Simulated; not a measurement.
NiTe2 (Melonite), 3 atoms in the cell. It takes space group P-3m1 (No. 164, trigonal). Conventional cell: a = 3.861 Å, b = 3.861 Å, c = 5.297 Å, α = 90.00°, β = 90.00°, γ = 120.00°. Te (site symmetry 3m) has 3 Ni at 2.59 Å as nearest neighbours. Ni (site symmetry -3m) is surrounded by 6 Te at 2.59 Å. 

| Property | Result |
| --- | --- |
| Program | unnamed code |
| Task | single point |
| Functional | PBE |
| Potentials or basis | built-in PAW |
| Cutoff | 420 eV (not typed: the program's choice for these potentials) |
| k mesh | 8 × 8 × 5 |
| Occupations | gaussian, width 0.03 eV |
| Spin | collinear spin, ferromagnetic start |
| Starting moments | [0.0, 0.0, 1.0] μB |

Potentials or basis: built-in PAW.

The run is started by

```console
$ dft run input.yaml --threads 2 --pin off --max-ram 5632MiB --backend cpu --events-out ev --progress --plain --runs-dir out
```

Hardware: 2 threads of Intel(R) Xeon(R) Platinum 8488C (Sapphire Rapids) (shared host).

Problem. How long does it take, and how much memory?

Solution. Run time: 4.6 s on 2 threads of Intel(R) Xeon(R) Platinum 8488C (Sapphire Rapids) (shared host), peak memory 0.51 GiB. Counts: scf iterations 17, plane waves 1325, k points 40, bands 31.
